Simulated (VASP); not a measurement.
# AgI (F-43m) in VASP: notebook

One crystal, AgI, is run at these levels: PBEsol; tasks: relaxation of cell and atoms.

Everything below comes from runs of VASP 6.6.1. Logs are shortened: lines on timing, memory, paths and dates and some standing lists are left out, and cuts for length are marked.

## 1. Starting point

It takes space group F-43m (No. 216, cubic). Conventional cell: a = 6.473 Å, b = 6.473 Å, c = 6.473 Å, α = 90.00°, β = 90.00°, γ = 90.00°. Around I (site symmetry -43m) lie 4 Ag at 2.80 Å. Ag (site symmetry -43m) has 4 I at 2.80 Å as nearest neighbours.

Measurements of this composition are mostly on another form, of space group No. 229.

## 2. Relaxation of cell and atoms, PBEsol

File INCAR:

```
SYSTEM = AgI
PREC = Accurate ; ENCUT = 600
EDIFF = 1E-6 ; ISMEAR = -1
SIGMA = 0.05 ; LREAL = .False.
LASPH = .True. ; NELM = 60
ALGO = Normal ; ISIF = 3
LWAVE = .False. ; LCHARG = .False.
GGA = PS ; IBRION = 2
NSW = 40 ; EDIFFG = -0.01
```

File KPOINTS:

```
regular mesh
0
Gamma
  5 5 5
  0 0 0
```

File POSCAR:

```
AgI
1.0
    0.0000000000      3.2365000000      3.2365000000
    3.2365000000      0.0000000000      3.2365000000
    3.2365000000      3.2365000000      0.0000000000
I Ag
1 1
Direct
    0.7500000000      0.7500000000      0.7500000000
    0.0000000000      0.0000000000      0.0000000000
```

Potentials or basis: VASP PAW PBE potentials, release 64 (I, Ag).

Command:

```bash
$ cat potpaw_PBE.64/I/POTCAR potpaw_PBE.64/Ag/POTCAR > POTCAR
$ mpirun -np 1 vasp_std > vasp.out
```

OUTCAR:

```text
SYSTEM = AgI
   PREC = Accurate
   ENCUT = 600
   EDIFF = 1E-6
   ISMEAR = -1
   LREAL = .False.
   LASPH = .True.
   NELM = 60
   ISIF = 3
   GGA = PS
   IBRION = 2
   NSW = 40
   EDIFFG = -0.01

 ion  position               nearest neighbor table
   1  0.750  0.750  0.750-   2 2.80   2 2.80   2 2.80   2 2.80
   2  0.000  0.000  0.000-   1 2.80   1 2.80   1 2.80   1 2.80

  LATTYP: Found a face centered cubic cell.
 ALAT       =     6.4730000000

  Lattice vectors:

 A1 = (   0.0000000000,   3.2365000000,   3.2365000000)
 A2 = (   3.2365000000,   0.0000000000,   3.2365000000)
 A3 = (   3.2365000000,   3.2365000000,   0.0000000000)

Analysis of symmetry for initial positions (statically):
=====================================================================
 Subroutine PRICEL returns:
 Original cell was already a primitive cell.

 Routine SETGRP: Setting up the symmetry group for a
 face centered cubic supercell.

 Subroutine GETGRP returns: Found 24 space group operations
 (whereof 24 operations were pure point group operations)
 out of a pool of 48 trial point group operations.

The static configuration has the point symmetry T_d .

Analysis of symmetry for dynamics (positions and initial velocities):
=====================================================================
 Subroutine PRICEL returns:
 Original cell was already a primitive cell.

 Routine SETGRP: Setting up the symmetry group for a
 face centered cubic supercell.

 Subroutine GETGRP returns: Found 24 space group operations
 (whereof 24 operations were pure point group operations)
 out of a pool of 48 trial point group operations.

The dynamic configuration has the point symmetry T_d .

 Subroutine INISYM returns: Found 24 space group operations
 (whereof 24 operations are pure point group operations),
 and found     1 'primitive' translations

----------------------------------------------------------------------------------------

                                     Primitive cell

  volume of cell :      67.8042

  direct lattice vectors                    reciprocal lattice vectors
     0.000000000  3.236500000  3.236500000    -0.154487873  0.154487873  0.154487873
     3.236500000  0.000000000  3.236500000     0.154487873 -0.154487873  0.154487873
     3.236500000  3.236500000  0.000000000     0.154487873  0.154487873 -0.154487873

  length of vectors
     4.577102195  4.577102195  4.577102195     0.267580845  0.267580845  0.267580845

  position of ions in fractional coordinates (direct lattice)
     0.750000000  0.750000000  0.750000000
     0.000000000  0.000000000  0.000000000

  ion indices of the primitive-cell ions
   primitive index   ion index
                 1           1
                 2           2

----------------------------------------------------------------------------------------

 KPOINTS: regular mesh

Automatic generation of k-mesh.
 Grid dimensions read from file:
 generate k-points for:    5    5    5

 Generating k-lattice:

  Cartesian coordinates                     Fractional coordinates (reciprocal lattice)
    -0.030897575  0.030897575  0.030897575     0.200000000  0.000000000  0.000000000
     0.030897575 -0.030897575  0.030897575     0.000000000  0.200000000  0.000000000
     0.030897575  0.030897575 -0.030897575     0.000000000  0.000000000  0.200000000

  Length of vectors
     0.053516169  0.053516169  0.053516169

  Shift w.r.t. Gamma in fractional coordinates (k-lattice)
     0.000000000  0.000000000  0.000000000

 Subroutine IBZKPT returns following result:
 ===========================================

 Found     10 irreducible k-points:

[... 43 lines left out ...]
   EMIN   =  10.00;   EMAX   =-10.00  energy-range for DOS
   EFERMI =   0.00;   METHOD = LEGACY
   ISMEAR =    -1;   SIGMA  =   0.05  broadening in eV -4-tet -1-fermi 0-gaus
   EFERMI_NEDOS =   21; number of points for ismear=-14 and -15
   IALGO  =     38    algorithm
   IMIX   =      4    mixing-type and parameters
     AMIX     =   0.40;   BMIX     =  1.00
     AMIX_MAG =   1.60;   BMIX_MAG =  1.00
  volume/ion in A,a.u.               =      33.90       228.78
  Fermi-wavevector in a.u.,A,eV,Ry     =   1.052156  1.988286 15.062083  1.107032
  Thomas-Fermi vector in A             =   2.187227
   LORBIT       =      0    0 simple, 1 ext, 2 COOP (PROOUT), +10 PAW based schemes
   GGA     = PS    functional components
   LHFCALC =     F    Hartree Fock is set to
   AEXX    =    0.0000 exact exchange contribution
   IVDW    =     0    specifies the selected vdW correction
   LEPSILON=     F    determine dielectric tensor
   LRPA    =     F    only Hartree local field effects (RPA)
 conjugate gradient relaxation of ions
 non-spin polarized calculation
  energy-cutoff  :      600.00
  volume of cell :       67.80
 maximum number of plane-waves:      2271
 NGX is ok and might be reduce to    40
   NGX = 19   NGY = 19   NGZ = 19

--------------------------------------- Ionic step        1  -------------------------------------------

 number of electron      18.0000001 magnetization

 Free energy of the ion-electron system (eV)
  ---------------------------------------------------
  ext. energy  EPLUGINS =         0.00000000
  ---------------------------------------------------
  free energy    TOTEN  =        -5.44896109 eV

  energy without entropy =       -5.44896087  energy(sigma->0) =       -5.44896098

------------------------ aborting loop because EDIFF is reached ----------------------------------------

  FORCE on cell =-STRESS in cart. coord.  units (eV):
  Direction    XX          YY          ZZ          XY          YZ          ZX
  --------------------------------------------------------------------------------------
  -------------------------------------------------------------------------------------
  Total       -0.1504723     -0.1504723     -0.1504723      0.0000000     -0.0000000     -0.0000000
  in kB       -3.5555778     -3.5555778     -3.5555778      0.0000000     -0.0000000     -0.0000000
  external PRESSURE =      -3.5555778 kB  Pullay stress =       0.0000000 kB

 VOLUME and BASIS-vectors are now :
 -----------------------------------------------------------------------------
  energy-cutoff  :      600.00
  volume of cell :       67.80
      direct lattice vectors                 reciprocal lattice vectors
     0.000000000  3.236500000  3.236500000    -0.154487873  0.154487873  0.154487873
     3.236500000  0.000000000  3.236500000     0.154487873 -0.154487873  0.154487873
     3.236500000  3.236500000  0.000000000     0.154487873  0.154487873 -0.154487873

 POSITION                                       TOTAL-FORCE (eV/Angst)
 -----------------------------------------------------------------------------------
      4.85475      4.85475      4.85475         0.000000     -0.000000      0.000000
      0.00000      0.00000      0.00000        -0.000000      0.000000     -0.000000
 -----------------------------------------------------------------------------------
    total drift:                               -0.000000     -0.000000     -0.000000

  FREE ENERGIE OF THE ION-ELECTRON SYSTEM (eV)
  ---------------------------------------------------
  free  energy   TOTEN  =        -5.4489610912 eV

  energy  without entropy=       -5.4489608663  energy(sigma->0) =       -5.44896098

--------------------------------------- Ionic step        2  -------------------------------------------

 number of electron      18.0000002 magnetization

 Free energy of the ion-electron system (eV)
  ---------------------------------------------------
  ext. energy  EPLUGINS =         0.00000000
  ---------------------------------------------------
  free energy    TOTEN  =        -5.44979005 eV

  energy without entropy =       -5.44978983  energy(sigma->0) =       -5.44978994

 E-fermi :   3.8743     XC(G=0):  -8.7314

 val. band max:        3.2466491467   @ k =   0.0000   0.0000   0.0000
 cond. band min:       4.4457899201   @ k =   0.0000   0.0000   0.0000
 fundamental gap:      1.1991407734
 Fermi energy:         3.8742833668

 k-point     1 :       0.0000    0.0000    0.0000
  band No.  band energies     occupation
      1      -9.7184      2.00000
      2      -1.1219      2.00000
      3      -1.1219      2.00000
      4      -1.1219      2.00000
      5       0.0656      2.00000
      6       0.0656      2.00000
      7       3.2466      1.99999
      8       3.2466      1.99999
      9       3.2466      1.99999
     10       4.4458      0.00002
     11       8.8764      0.00000
     12       8.8764      0.00000
     13       8.8764      0.00000
[... 130 lines left out ...]
  band No.  band energies     occupation
      1      -9.3301      2.00000
      2      -1.1344      2.00000
      3      -0.8672      2.00000
      4      -0.6545      2.00000
      5       0.0444      2.00000
      6       0.1303      2.00000
      7       0.5226      2.00000
      8       1.1925      2.00000
      9       1.7769      2.00000
     10       7.7027      0.00000
     11       8.1543      0.00000
     12       9.2208      0.00000
     13      11.2638      0.00000

------------------------ aborting loop because EDIFF is reached ----------------------------------------

  FORCE on cell =-STRESS in cart. coord.  units (eV):
  Direction    XX          YY          ZZ          XY          YZ          ZX
  --------------------------------------------------------------------------------------
  -------------------------------------------------------------------------------------
  Total       -0.0130699     -0.0130699     -0.0130699      0.0000000      0.0000000      0.0000000
  in kB       -0.3122228     -0.3122228     -0.3122228      0.0000000      0.0000000      0.0000000
  external PRESSURE =      -0.3122228 kB  Pullay stress =       0.0000000 kB

 VOLUME and BASIS-vectors are now :
 -----------------------------------------------------------------------------
  energy-cutoff  :      600.00
  volume of cell :       67.07
      direct lattice vectors                 reciprocal lattice vectors
    -0.000000000  3.224752830  3.224752830    -0.155050643  0.155050643  0.155050643
     3.224752830  0.000000000  3.224752830     0.155050643 -0.155050643  0.155050643
     3.224752830  3.224752830 -0.000000000     0.155050643  0.155050643 -0.155050643

 POSITION                                       TOTAL-FORCE (eV/Angst)
 -----------------------------------------------------------------------------------
      4.83713      4.83713      4.83713         0.000000      0.000000      0.000000
      3.22475      0.00000      3.22475        -0.000000     -0.000000     -0.000000
 -----------------------------------------------------------------------------------
    total drift:                               -0.000000     -0.000000     -0.000000

  FREE ENERGIE OF THE ION-ELECTRON SYSTEM (eV)
  ---------------------------------------------------
  free  energy   TOTEN  =        -5.4497900537 eV

  energy  without entropy=       -5.4497898268  energy(sigma->0) =       -5.44978994

 reached required accuracy - stopping structural energy minimisation
```

Wall time 48 s (1 thread of Intel Xeon Platinum 8259CL at 2.50GHz (Skylake/Cascade Lake), shared host); peak memory 0.24 GiB.

What came out:

- Free energy: -5.4498 eV
- Relaxed volume: 33.53 Å³/atom
- Relaxed cell: a = 4.560 Å, b = 4.560 Å, c = 4.560 Å, α = 60.00°, β = 60.00°, γ = 60.00°
- Space group after relaxing (to 0.05 Å): F-43m (No. 216)
- Energy gained by relaxing: 0.4 meV/atom
- Ionic steps: 2
- Pressure after relaxing: 0.0 GPa
- Band gap on the k mesh: 1.20 eV, direct

Step by step:
| step | energy change (eV) | largest force (eV/Å) | pressure (GPa) | volume (Å³) |
| --- | --- | --- | --- | --- |
| 1 | 0.0000 | 0.0000 | -0.36 | 67.80 |
| 2 | -0.0008 | 0.0000 | -0.03 | 67.07 |

Final structure:
```
CELL_PARAMETERS angstrom
0.00000 3.22475 3.22475
3.22475 0.00000 3.22475
3.22475 3.22475 0.00000
ATOMIC_POSITIONS crystal
I 0.75000 0.75000 0.75000
Ag 0.00000 0.00000 0.00000
```

Caveat: the PAW data sets were made with another functional, which shifts forces and pressure a little; spin-orbit coupling is left out, which moves the levels of the heavy elements. PBEsol gaps usually lie below the measured ones, often by a third to a half.

## 3. Relaxation of cell and atoms, PBEsol, spin-orbit coupling, no magnetisation

INCAR, as its differences from that of step 2:

```diff
@@ -7,3 +7,6 @@
 LWAVE = .False. ; LCHARG = .False.
-GGA = PS ; IBRION = 2
-NSW = 40 ; EDIFFG = -0.01
+MAGMOM = 0 0 0 0 0 0 ; LORBIT = 11
+LSORBIT = .True. ; GGA_COMPAT = .False.
+LMAXMIX = 4 ; GGA = PS
+IBRION = 2 ; NSW = 40
+EDIFFG = -0.01
```

KPOINTS is that of step 2.

POSCAR is that of step 2.

Potentials or basis: VASP PAW PBE potentials, release 64 (I, Ag).

Command:

```bash
$ cat potpaw_PBE.64/I/POTCAR potpaw_PBE.64/Ag/POTCAR > POTCAR
$ mpirun -np 1 vasp_ncl > vasp.out
```

OUTCAR:

```text
SYSTEM = AgI
   PREC = Accurate
   ENCUT = 600
   EDIFF = 1E-6
   ISMEAR = -1
   LREAL = .False.
   LASPH = .True.
   NELM = 60
   ISIF = 3
   LORBIT = 11
   LSORBIT = .True.
   GGA = PS
   IBRION = 2
   NSW = 40
   EDIFFG = -0.01

 ion  position               nearest neighbor table
   1  0.750  0.750  0.750-   2 2.80   2 2.80   2 2.80   2 2.80
   2  0.000  0.000  0.000-   1 2.80   1 2.80   1 2.80   1 2.80

  LATTYP: Found a face centered cubic cell.
 ALAT       =     6.4730000000

  Lattice vectors:

 A1 = (   0.0000000000,   3.2365000000,   3.2365000000)
 A2 = (   3.2365000000,   0.0000000000,   3.2365000000)
 A3 = (   3.2365000000,   3.2365000000,   0.0000000000)

Analysis of symmetry for initial positions (statically):
=====================================================================
 Subroutine PRICEL returns:
 Original cell was already a primitive cell.

 Routine SETGRP: Setting up the symmetry group for a
 face centered cubic supercell.

 Subroutine GETGRP returns: Found 24 space group operations
 (whereof 24 operations were pure point group operations)
[... 690 lines left out ...]
     0.0000000     0.0000000     0.0000000     0.0000000     0.0000000     0.0000000     0.0000000
     0.0000000     0.0000000     0.0000000     0.0000000     0.0000000     0.0000000     0.0000000
     0.0000000     0.0000000     0.0000000     0.0000000     0.0000000     0.0000000     0.0000000
     0.0000000     0.0000000     0.0000000     0.0000000     0.0000000     0.0000000     0.0000000
     0.0000000     0.0000000     0.0000000     0.0000000     0.0000000     0.0000000     0.0000000

 Ion:    2  E_soc:     -0.0471442
 l=   1
     0.0000000    -0.0020879    -0.0020879
    -0.0020879     0.0000000    -0.0020879
    -0.0020879    -0.0020879     0.0000000
 l=   2
     0.0000000    -0.0011963     0.0000000    -0.0011963    -0.0045731
    -0.0011963     0.0000000    -0.0034298    -0.0011963    -0.0011433
     0.0000000    -0.0034298     0.0000000    -0.0034298     0.0000000
    -0.0011963    -0.0011963    -0.0034298     0.0000000    -0.0011433
    -0.0045731    -0.0011433     0.0000000    -0.0011433     0.0000000
 l=   3
     0.0000000     0.0000000     0.0000000     0.0000000     0.0000000     0.0000000     0.0000000
     0.0000000     0.0000000     0.0000000     0.0000000     0.0000000     0.0000000     0.0000000
     0.0000000     0.0000000     0.0000000     0.0000000     0.0000000     0.0000000     0.0000000
     0.0000000     0.0000000     0.0000000     0.0000000     0.0000000     0.0000000     0.0000000
     0.0000000     0.0000000     0.0000000     0.0000000     0.0000000     0.0000000     0.0000000
     0.0000000     0.0000000     0.0000000     0.0000000     0.0000000     0.0000000     0.0000000
     0.0000000     0.0000000     0.0000000     0.0000000     0.0000000     0.0000000     0.0000000

 total charge

# of ion       s       p       d       tot
------------------------------------------
    1        1.496   2.744   0.038   4.278
    2        0.314   0.240   9.286   9.840
--------------------------------------------------
tot          1.810   2.984   9.325  14.118

 magnetization (x)

# of ion       s       p       d       tot
------------------------------------------
    1       -0.000  -0.000  -0.000  -0.000
    2       -0.000   0.000   0.000   0.000
--------------------------------------------------
tot         -0.000  -0.000   0.000  -0.000

 magnetization (y)

# of ion       s       p       d       tot
------------------------------------------
    1       -0.000  -0.000   0.000  -0.000
    2       -0.000   0.000   0.000  -0.000
--------------------------------------------------
tot         -0.000  -0.000   0.000  -0.000

 magnetization (z)

# of ion       s       p       d       tot
------------------------------------------
    1       -0.000   0.000   0.000   0.000
    2        0.000  -0.000   0.000   0.000
--------------------------------------------------
tot          0.000  -0.000   0.000   0.000
```

CONTCAR:

```text
AgI
   1.00000000000000
     0.0000000000000000    3.2253850717173607    3.2253850717173607
     3.2253850717173607   -0.0000000000000000    3.2253850717173607
     3.2253850717173607    3.2253850717173607    0.0000000000000000
  I               Ag
     1     1
Direct
     0.7500000000000000    0.7500000000000000    0.7500000000000000
     0.0000000000000000    0.0000000000000000    0.0000000000000000

  0.00000000E+00  0.00000000E+00  0.00000000E+00
  0.00000000E+00  0.00000000E+00  0.00000000E+00
```

It took 3.9 min on 1 thread of Intel Xeon Platinum 8259CL at 2.50GHz (Skylake/Cascade Lake), shared host; peak memory 0.48 GiB.

What came out:

```
Free energy                                           : -5.6040 eV
Relaxed volume                                        : 33.55 Å³/atom
Relaxed cell                                          : a = 4.561 Å, b = 4.561 Å, c = 4.561 Å, α = 60.00°, β = 60.00°, γ = 60.00°
Space group after relaxing (to 0.05 Å)                : F-43m (No. 216)
Energy gained by relaxing                             : 0.4 meV/atom
Ionic steps                                           : 2
Pressure after relaxing                               : 0.0 GPa
Valence electrons inside the program's atomic spheres : I 4.28; Ag 9.84
```

Step by step:
| step | energy change (eV) | largest force (eV/Å) | pressure (GPa) | volume (Å³) |
| --- | --- | --- | --- | --- |
| 1 | 0.0000 | 0.0000 | -0.34 | 67.80 |
| 2 | -0.0007 | 0.0000 | 0.02 | 67.11 |

Final structure:
```cif
data_structure
_symmetry_space_group_name_H-M 'P 1'
_symmetry_Int_Tables_number 1
_cell_length_a 4.5614
_cell_length_b 4.5614
_cell_length_c 4.5614
_cell_angle_alpha 60.000
_cell_angle_beta 60.000
_cell_angle_gamma 60.000
_cell_volume 67.11
loop_
_atom_site_label
_atom_site_type_symbol
_atom_site_fract_x
_atom_site_fract_y
_atom_site_fract_z
_atom_site_occupancy
I1 I 0.75000 0.75000 0.75000 1
Ag1 Ag 0.00000 0.00000 0.00000 1
```

Caveat: the PAW data sets were made with another functional, which shifts forces and pressure a little.
